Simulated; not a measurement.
**Th2HN3 (P3m1): exact exchange against the cheap answer (a further series)**

Aim: see how the gap and pressure of Th2HN3 (P3m1) move with the amount and range of exact exchange, and what each run costs.

Method: DFT at several levels, plane waves, PAW.

7 further runs of the same task are left out: 1 that didn't finish, 6 set aside as unsound or not needed.

## 1. Starting point

The structure is trigonal, space group P3m1 (No. 156). The conventional cell has a = 4.020 Å, b = 4.020 Å, c = 6.173 Å, α = 90.00°, β = 90.00°, γ = 120.00°. H (site symmetry 3m) is surrounded by 1 N at 1.03 Å. Around N (site symmetry 3m) lie 4 Th at 2.37 to 2.46 Å. N (site symmetry 3m) has 4 Th at 2.30 to 2.41 Å as nearest neighbours. Around N (site symmetry 3m) lie 1 H at 1.03 Å. Around Th (site symmetry 3m) lie 7 N at 2.41 to 2.73 Å. Around Th (site symmetry 3m) lie 4 N at 2.30 to 2.37 Å and 3 H at 2.44 Å.

Structure file:

```cif
data_structure
_symmetry_space_group_name_H-M 'P3m1'
_symmetry_Int_Tables_number 156
_cell_length_a 4.0196
_cell_length_b 4.0196
_cell_length_c 6.1734
_cell_angle_alpha 90.000
_cell_angle_beta 90.000
_cell_angle_gamma 120.000
_cell_volume 86.38
loop_
_atom_site_label
_atom_site_type_symbol
_atom_site_symmetry_multiplicity
_atom_site_Wyckoff_symbol
_atom_site_fract_x
_atom_site_fract_y
_atom_site_fract_z
_atom_site_occupancy
H1 H 1 a 0.00000 0.00000 0.85036 1
N1 N 1 c 0.66667 0.33333 0.64885 1
N2 N 1 b 0.33333 0.66667 0.35486 1
N3 N 1 a 0.00000 0.00000 0.01792 1
Th1 Th 1 c 0.66667 0.33333 0.25011 1
Th2 Th 1 b 0.33333 0.66667 0.72790 1
```

An earlier run at PBE left this cell at 14.397 Å³/atom and -0.01 GPa (6×6×4 mesh), mesh gap 1.40 eV.

All runs below keep this geometry.

Levels to run, all on a 4×4×2 mesh: PBE0 form (fraction 0.4); HSE06 form (fraction 0.3). Hardware: 8 threads of Arm Neoverse V2, shared host.

An earlier series ran PBE on this mesh: volume 14.397 Å³/atom, pressure 0.02 GPa, mesh gap 1.58 eV.

## 2. PBE0 form (fraction 0.4)

The input, input.yaml:

```yaml
crystal:
  lattice:
    - [4.0195619443, 1.0e-10, 0.0]
    - [-2.0097809722, 3.4810427558, 0.0]
    - [0.0, 0.0, 6.1734088001]
  atoms:
    - { symbol: H, position: [0.0, 0.0, 0.8503589949] }
    - { symbol: "N", position: [0.6666666667, 0.3333333333, 0.6488538027] }
    - { symbol: "N", position: [0.3333333333, 0.6666666667, 0.3548622203] }
    - { symbol: "N", position: [0.0, 0.0, 0.0179202821] }
    - { symbol: Th, position: [0.6666666667, 0.3333333333, 0.2501115947] }
    - { symbol: Th, position: [0.3333333333, 0.6666666667, 0.7279031051] }
basis:
  ecutwfc: 420
  ecutrho_ratio: 4
kpoints:
  mp_grid: { grid: [4, 4, 2] }
hamiltonian:
  xc: { exchange: pbe, correlation: pbe, exx: { coeff: 0.4 } }
scf:
  occupations: { method: gaussian, width: 0.05 }
  n_extra_bands: 15
output:
  forces: true
  stress: true
  eigenvalues: true
  populations: true
  hubbard: { sites: [{ species: Th, l: f }] }
  dos: { projected: true, de: 0.02 }
```

Launch:

```bash
$ dft run input.yaml --threads 8 --pin off --max-ram 12288MiB --backend cpu --events-out ev --progress --plain --runs-dir out
```

Log:

```text
Warning: output.stress: scf.convergence.dr2_threshold = 1e-7 eV (the SCF's general default) is looser than the 6e-10 eV advised for a printed stress (1e-10 eV for each atom of the cell: 6). What an SCF threshold leaves in a stress goes as its square root, and in the free energy as the threshold itself, and one threshold admits the most on a small cell: of the crystals measured, under no hybrid functional and no lock of the moments, on runs that ended without the residual-converged pass, on stresses that held no estimate of that error, the worst erred by over 100 MPa in a component at 1e-7 eV an atom and by under 5 at 1e-10. Set scf.convergence.dr2_threshold to 6e-10 eV or tighter. The threshold is an SCF's pass mark: one that does not reach it within its budget of iterations ends unconverged, or closes short of it on a stop that the run arms, and scf.convergence.dr2_threshold's page says what that costs each kind of run
Warning: output.stress: scf.exx.energy_threshold = 1e-6 eV is looser than the 6e-8 eV advised for a stress under a hybrid functional (1e-8 eV for each atom of the cell: 6). Every SCF of the exchange loop can meet its threshold on dr2 while the loop round them stops early: no threshold on dr2 bounds what that leaves in the stress. Set scf.exx.energy_threshold to 6e-8 eV or tighter. The threshold is the loop's pass mark: a loop that does not reach it within its budget of cycles ends unconverged, and scf.exx.energy_threshold's page has the law
Warning: RAYON_NUM_THREADS=8 ignored (pool sized by the plan → 8); use --threads N
Th: projections on atomic orbitals take those of the free atom [Xe 4f14 5d10] 5f0 6s2 6p6 6d2 7s2, of charge +0.00 (hamiltonian.pseudopotentials.projection_atoms); the dataset's partial waves leave at most 9.8e-5 of an orbital's norm unspanned inside its sphere
scf.n_extra_bands = 15 over 20 filled bands (N_el = 40.0): the run solves 35 bands
Engine: dft, aarch64-unknown-linux-gnu
Pseudopotentials: kind: paw
Pseudopotential: H, paw, valence charge 1, recommended cutoff 420 eV (normal), H.paw
Pseudopotential: N, paw, valence charge 5, recommended cutoff 420 eV (normal), N.paw
Pseudopotential: Th, paw, valence charge 12, recommended cutoff 420 eV (normal), Th.paw
Functional definition: unnamed
  parameter a_1 = 0.4
  exchange = (1 - a_1)*pbe_x + a_1*exact_x
  correlation = pbe_c
Crystal: 6 atoms, lattice volume = 86.380 Å³
Basis set: ecut = 420 eV, 1701 PW (Γ), exchange–correlation on 54×54×90 points (8 copies of the dense FFT grid, shifted against one another)
Bands: 35, of which v1, the nominal top of the filled ones, is band 20 counted from 1 (19 counted from 0)
Symmetry: 6 space group operations
Space group: P3m1 (ITA 156), of the structure as read, at distance tolerance 4.4e-5 Å
k-points: 8 of 32 (time reversal used)
Non-local potential: H, projectors of the file, l = 0: 2, l = 1: 1
Non-local potential: N, projectors of the file, l = 0: 2, l = 1: 2, l = 2: 1
Non-local potential: Th, projectors of the file, l = 0: 3, l = 1: 2, l = 2: 2, l = 3: 3
PAW form: soft (Blöchl's): semilocal exchange-correlation on the pseudo side does not see the compensation charge
PAW frozen core: N, regenerated for the run's functional, and the local potential with it (the file was generated under x = pbe(κ = 0.804, μ = 0.2195149727645171), c = pbe(β = 0.06672455060314922))
PAW frozen core: Th, regenerated for the run's functional, and the local potential with it (the file was generated under x = pbe(κ = 0.804, μ = 0.2195149727645171), c = pbe(β = 0.06672455060314922))
PAW one-centre angular grid: H, 110 points (default); XC on 64 Gauss nodes
PAW one-centre angular grid: N, 110 points (default); XC on 64 Gauss nodes
PAW one-centre angular grid: Th, 590 points (default); XC on 64 Gauss nodes
Initial density: superposition of atomic densities (neutral atoms: chi_scale 0, normalization atom), corrected by the library's trained network
Initial wavefunctions: pseudopotential atomic-orbital guess
Functional: x = pbe(κ = 0.804, μ = 0.2195149727645171), c = pbe(β = 0.06672455060314922), warm-up for x = 0.6 pbe(κ = 0.804, μ = 0.2195149727645171) + 0.4 exact, c = pbe(β = 0.06672455060314922)
SCF iter   1: F=—  HF=-27642.896387 eV  |F-HF|=—  |Δ(HF+E_count)|=         —  Δρ=5.76e-3  dr2=1.64e-2  ethr=1.77e-3  ⟨swp⟩=5.5  Hψ=1278  notcnv=0
preconditioner: auto → none  [insulator: Δε(μ)=1.592 eV  Ē_g=12.720 eV  σ=0.050 eV  W_gap=1.00  n_scr=22 (ndim 8)  ℏωp=24.0 eV  f_vac=0.001  D(μ)=0.00/eV (n_scr^D=0)]
SCF iter   2: F=—  HF=-27642.902343 eV  |F-HF|=—  |Δ(HF+E_count)|=   5.96e-3  Δρ=2.55e-3  dr2=2.25e-3  ethr=4.10e-5  ⟨swp⟩=4.5  Hψ=884  notcnv=0  defer=4
SCF iter   3: F=—  HF=-27642.903814 eV  |F-HF|=—  |Δ(HF+E_count)|=   1.47e-3  Δρ=7.99e-4  dr2=4.92e-4  ethr=5.63e-6  ⟨swp⟩=3.6  Hψ=569  notcnv=0  defer=5
iter 4 solved again at ethr=8.07e-8 eV; its pass at ethr=1.23e-6 eV (dr2=3.23e-5 eV) is discarded
SCF iter   4: F=-27642.903910 eV  HF=-27642.903911 eV  |F-HF|=1.18e-6  |Δ(HF+E_count)|=   9.67e-5  Δρ=2.45e-4  dr2=3.36e-5  ethr=8.07e-8  ⟨swp⟩=3.6  Hψ=1071  notcnv=0  defer=1
SCF 1 stopped early in 4 iterations: F = -27642.903910 eV  dr2 = 3.36e-5
Initial density: handed on by an earlier stage of this run
Initial wavefunctions: those handed on with the density
Functional: x = 0.6 pbe(κ = 0.804, μ = 0.2195149727645171) + 0.4 exact, c = pbe(β = 0.06672455060314922)
Frozen-core exchange: fock
SCF iter   1: F=—  HF=-27639.579198 eV  |F-HF|=—  |Δ(HF+E_count)|=         —  Δρ=1.52e-2  dr2=3.68e-1  ethr=8.39e-7  ⟨swp⟩=13.5  Hψ=2203  notcnv=0
preconditioner: auto → none  [insulator: Δε(μ)=4.646 eV  Ē_g=18.212 eV  σ=0.050 eV  W_gap=1.00  n_scr=22 (ndim 8)  ℏωp=24.0 eV  f_vac=0.000  D(μ)=0.00/eV (n_scr^D=0)]
SCF iter   2: F=—  HF=-27639.451771 eV  |F-HF|=—  |Δ(HF+E_count)|=   1.27e-1  Δρ=1.00e-2  dr2=7.66e-2  ethr=8.39e-7  ⟨swp⟩=6.1  Hψ=1376  notcnv=0
SCF iter   3: F=—  HF=-27639.557592 eV  |F-HF|=—  |Δ(HF+E_count)|=   1.06e-1  Δρ=4.75e-3  dr2=2.06e-2  ethr=8.39e-7  ⟨swp⟩=5.4  Hψ=1223  notcnv=0
SCF iter   4: F=—  HF=-27639.549882 eV  |F-HF|=—  |Δ(HF+E_count)|=   7.71e-3  Δρ=1.69e-3  dr2=5.00e-3  ethr=8.39e-7  ⟨swp⟩=5.0  Hψ=1062  notcnv=0
SCF iter   5: F=—  HF=-27639.563999 eV  |F-HF|=—  |Δ(HF+E_count)|=   1.41e-2  Δρ=2.45e-3  dr2=7.47e-3  ethr=8.39e-7  ⟨swp⟩=5.0  Hψ=1119  notcnv=0
[... 3 lines left out ...]
SCF 2 stopped early in 8 iterations: F = -27639.562364 eV  dr2 = 2.39e-5
  Residual-converged pass: ⟨swp⟩=5.0  Hψ=797  notcnv=0  max |occ|·‖R‖ = 6.5e-6 eV (tolerance 6.7e-6 eV)  dr2=2.47e-5  dr2_onsite=3.12e-7  max |Δocc| = 0.0e0
hybrid outer 1: dexx = +1.681e-1 eV, tail = 4.14e-4 eV
Frozen-core exchange: fock
[... 1 line left out ...]
preconditioner: auto → none  [insulator: Δε(μ)=4.541 eV  Ē_g=17.844 eV  σ=0.050 eV  W_gap=1.00  n_scr=22 (ndim 8)  ℏωp=24.0 eV  f_vac=0.000  D(μ)=0.00/eV (n_scr^D=0)]
[... 2 lines left out ...]
SCF iter   4: F=—  HF=-27639.562326 eV  |F-HF|=—  |Δ(HF+E_count)|=   1.64e-6  Δρ=3.32e-5  dr2=1.33e-6  ethr=1.26e-9  ⟨swp⟩=6.0  Hψ=987  notcnv=0
SCF iter   5: F=—  HF=-27639.562326 eV  |F-HF|=—  |Δ(HF+E_count)|=   2.17e-7  Δρ=2.05e-5  dr2=5.70e-7  ethr=1.26e-9  ⟨swp⟩=4.5  Hψ=635  notcnv=0
SCF iter   6: F=—  HF=-27639.562326 eV  |F-HF|=—  |Δ(HF+E_count)|=   1.54e-7  Δρ=5.40e-6  dr2=4.38e-8  ethr=1.26e-9  ⟨swp⟩=3.0  Hψ=483  notcnv=0
SCF iter   7: F=—  HF=-27639.562326 eV  |F-HF|=—  |Δ(HF+E_count)|=   5.94e-8  Δρ=3.57e-6  dr2=1.45e-8  ethr=8.78e-11  ⟨swp⟩=6.8  Hψ=1009  notcnv=0
SCF iter   8: F=—  HF=-27639.562326 eV  |F-HF|=—  |Δ(HF+E_count)|=   3.57e-9  Δρ=6.52e-7  dr2=3.46e-9  ethr=3.13e-11  ⟨swp⟩=3.0  Hψ=511  notcnv=0
SCF iter   9: F=—  HF=-27639.562326 eV  |F-HF|=—  |Δ(HF+E_count)|=   1.26e-8  Δρ=2.62e-6  dr2=8.02e-9  ethr=1.68e-12  ⟨swp⟩=6.8  Hψ=1072  notcnv=0
SCF iter  10: F=-27639.562326 eV  HF=-27639.562326 eV  |F-HF|=0.00e0  |Δ(HF+E_count)|=   2.19e-9  Δρ=1.23e-7  dr2=1.47e-10  ethr=1.68e-12  ⟨swp⟩=5.0  Hψ=679  notcnv=0
SCF 3 converged in 10 iterations: F = -27639.562326 eV  dr2 = 1.47e-10
  Residual-converged pass: ⟨swp⟩=3.0  Hψ=481  notcnv=0  max |occ|·‖R‖ = 7.3e-7 eV (tolerance 7.7e-7 eV)  dr2=1.48e-10  dr2_onsite=6.52e-13  max |Δocc| = 0.0e0
hybrid outer 2: dexx = +1.874e-5 eV, tail = 4.18e-7 eV, Δε = 7.31e-3 eV (about 2.67e-4 eV left of the loop's levels), ΔF = 1.46e-2 eV/Å (tail 2.38e-3)
Frozen-core exchange: fock
SCF iter   1: F=—  HF=-27639.562330 eV  |F-HF|=—  |Δ(HF+E_count)|=         —  Δρ=5.95e-6  dr2=1.53e-8  ethr=5.22e-9  ⟨swp⟩=9.6  Hψ=945  notcnv=0
preconditioner: auto → none  [insulator: Δε(μ)=4.541 eV  Ē_g=17.843 eV  σ=0.050 eV  W_gap=1.00  n_scr=22 (ndim 8)  ℏωp=24.0 eV  f_vac=0.000  D(μ)=0.00/eV (n_scr^D=0)]
SCF iter   2: F=—  HF=-27639.562330 eV  |F-HF|=—  |Δ(HF+E_count)|=  7.64e-10  Δρ=1.54e-6  dr2=3.06e-9  ethr=3.13e-11  ⟨swp⟩=4.0  Hψ=657  notcnv=0
SCF iter   3: F=-27639.562330 eV  HF=-27639.562330 eV  |F-HF|=1.71e-10  |Δ(HF+E_count)|=   8.60e-9  Δρ=8.12e-7  dr2=3.25e-10  ethr=1.73e-12  ⟨swp⟩=7.0  Hψ=968  notcnv=0
SCF 4 converged in 3 iterations: F = -27639.562330 eV  dr2 = 3.25e-10
  Residual-converged pass: ⟨swp⟩=3.0  Hψ=463  notcnv=0  max |occ|·‖R‖ = 8.8e-7 eV (tolerance 8.9e-7 eV)  dr2=3.26e-10  dr2_onsite=2.68e-11  max |Δocc| = 0.0e0
hybrid outer 3: dexx = +1.536e-8 eV, tail = 1.15e-9 eV, Δε = 1.06e-4 eV (about 6.98e-6 eV left of the loop's levels), ΔF = 1.86e-4 eV/Å (tail 1.28e-4)
hybrid SCF converged: 3 outer / 21 inner (+4 warm-up), last move |dexx| = 1.54e-8 eV, tail = 1.15e-9 eV
Stability not checked: this state was not tested for a lower state beside it, because the functional holds exact exchange (a hybrid, or Hartree-Fock), whose exchange loop this test does not read (fock_operator; see scf.lower_state_search)
Free energy (F): -27639.562330 eV
Frozen-core exchange: fock
Harris-Foulkes:  -27639.562330 eV  (|F-HF|=1.71e-10)
Internal energy: -27639.562330 eV  (E = F + TS)
E sigma→0 (E₀):  -27639.562330 eV
Fermi energy:    13.318346 eV
--- Per-component energies (eV) ---
  E_band       = -69.022145
  E_kinetic    = 860.150584
  E_local      = -1210.006703  (includes V_loc(G=0)·N_el)
  E_nonlocal   = 442.111301
  E_hartree    = 352.002040
  E_xc         = -612.770871
  E_vxc        = -384.317635  (∫ρ·V_xc dr)
  E_exx        = -167.934933  (= α·E_x^exact, valence–valence)
  E_paw        = -24662.282402  (= ΣΔE_a)
  E_vpaw       = -145.093182  (= ΣTr[D̂ρ^β])
  E_aug_tail   = -0.001076  (compensation charges beyond the density's cutoff)
  E_ewald      = -2639.867594
  E_core_change = -0.962675  (= ΣΔE_core)
  E_smearing   = -0.000000  (= −TS)
  E_closure    = 0.000000  (closes the sum)
  Σ components = -27639.562330   (vs F -27639.562330, Δ=-3.64e-12)
--- Forces (eV/Å), atoms counted from 1 ---
  atom   1  H      0.00000000     0.00000000     0.67112745
  atom   2  N      0.00000000     0.00000000     0.12302223
  atom   3  N      0.00000000     0.00000000     0.02881972
  atom   4  N     -0.00000000    -0.00000000    -0.78486589
  atom   5  Th    -0.00000000     0.00000000     0.48254280
  atom   6  Th     0.00000000    -0.00000000    -0.52063747
  max |Σ_I F_I| component: 8.85e-6 eV/Å
--- Stress (GPa, compression-positive) ---
       -4.051381       0.000000      -0.000000
        0.000000      -4.051381      -0.000000
       -0.000000      -0.000000      -4.709790
  P = ⅓ Tr σ = -4.2709 GPa (-42.709 kbar)
--- Band table (eV; the first three rows and the last of 8) ---
  k-point 0: bands = ["-30.3484", "-30.1566", "-8.7573", "-6.4317", "-6.4317", "-6.0069", "-6.0069", "-5.9380", "-5.8680", "-3.6046", "-1.7830", "4.8431", "7.3153", "7.3153", "7.9670", "7.9670", "8.7462", "9.9658", "9.9658", "10.3213", "15.5884", "16.9475", "16.9475", "17.4453", "19.3665", "19.4346", "19.4346", "19.9894", "20.0160", "20.0160", "20.2471", "20.2471", "20.2580", "20.3255", "20.5302"]
  k-point 1: bands = ["-30.3216", "-30.1850", "-8.1672", "-7.6232", "-6.3957", "-6.3957", "-6.0446", "-6.0446", "-4.5577", "-3.5323", "-2.0166", "4.9842", "6.9423", "6.9423", "8.2176", "8.2176", "8.4309", "9.6702", "10.2432", "10.2432", "16.4642", "17.3984", "17.6227", "17.6227", "18.8180", "18.8663", "18.8663", "19.3072", "19.3072", "19.8657", "20.3117", "20.3117", "20.3337", "20.5218", "20.9488"]
  k-point 2: bands = ["-30.3014", "-30.1396", "-8.4639", "-8.0877", "-7.3773", "-6.6584", "-6.1084", "-6.0468", "-4.7081", "-2.2961", "-1.4837", "4.7043", "7.9182", "8.1117", "8.5527", "8.6447", "8.8623", "9.3682", "9.9519", "10.0971", "16.2007", "17.4440", "17.7826", "18.3348", "18.8211", "19.2330", "19.3757", "19.6980", "19.8058", "20.0377", "20.1500", "20.2103", "20.3668", "20.5835", "20.6222"]
  k-point 7: bands = ["-30.2467", "-30.1303", "-8.8591", "-8.6421", "-7.5402", "-6.9471", "-6.3236", "-6.2191", "-4.6896", "-1.1993", "-0.9368", "5.1525", "6.8088", "7.6444", "8.6667", "8.8916", "9.3009", "10.1312", "10.3985", "11.0473", "16.6427", "17.2843", "18.1346", "18.8727", "19.0275", "19.3327", "19.4729", "19.4946", "19.8468", "19.9317", "19.9608", "20.2568", "20.4307", "20.6710", "20.8350"]
--- Löwdin populations: 6 sites ---
  site symbol       q [e]
     0      H      0.8016
     1      N      5.6389
     2      N      5.6350
     3      N      5.8089
     4     Th     10.9115
     5     Th     11.0432
  spilling = 0.004023 (of n_electrons = 40.000000)
--- Occupation matrices: 2 shells (Löwdin-built; ε = 2.00e-2, provisional) ---
  Th4 f_5F: site group C3v (3m)
  Th4 f_5F -      Tr n = 0.2687  λ = 0.027 0.029 0.029 0.036 0.039 0.039 0.069  [6× xz2 0.17 E(0.67) | z3 0.51 A1(1.00)]
  Th5 f_5F: site group C3v (3m)
  Th5 f_5F -      Tr n = 0.2918  λ = 0.029 0.029 0.039 0.043 0.045 0.045 0.062  [7× z3 0.14 E(0.57)]
  Tr n, λ and their labels are of the run-group-symmetrised matrices; stabiliser: 12 of 12 elements of G0×{1,Θ} (closed), max defect 3.5e-16 at τ = 4.2e-3
```

Wall time 8.7 s (8 threads of Arm Neoverse V2, shared host); peak memory 0.95 GiB.

Read off: volume 14.397 Å³/atom, pressure -4.27 GPa, mesh gap 4.54 eV.

States per cell in windows of 1 eV (zero at the valence-band top), total and by projection:

| from | to | total | N 2p | Th 5f | Th 6d |
| --- | --- | --- | --- | --- | --- |
| -7 | -6 | 1.00 | 0.51 | 0.02 | 0.13 |
| -6 | -5 | 1.00 | 0.52 | 0.02 | 0.13 |
| -5 | -4 | 0.33 | 0.19 | 0.01 | 0.08 |
| -4 | -3 | 3.07 | 1.84 | 0.08 | 0.87 |
| -3 | -2 | 5.05 | 3.27 | 0.21 | 1.18 |
| -2 | -1 | 4.41 | 3.13 | 0.35 | 0.59 |
| -1 | 0 | 3.14 | 2.42 | 0.30 | 0.24 |
| 0 | 1 | 0.00 | 0.00 | 0.00 | 0.00 |
| 1 | 2 | 0.00 | 0.00 | 0.00 | 0.00 |
| 2 | 3 | 0.00 | 0.00 | 0.00 | 0.00 |
| 3 | 4 | 0.00 | 0.00 | 0.00 | 0.00 |
| 4 | 5 | 0.09 | 0.01 | 0.02 | 0.04 |
| 5 | 6 | 1.92 | 0.29 | 0.52 | 0.90 |
| 6 | 7 | 3.29 | 0.21 | 1.21 | 1.51 |
| 7 | 8 | 4.65 | 0.32 | 2.34 | 1.52 |

(Part 1 of 2 ends here.)
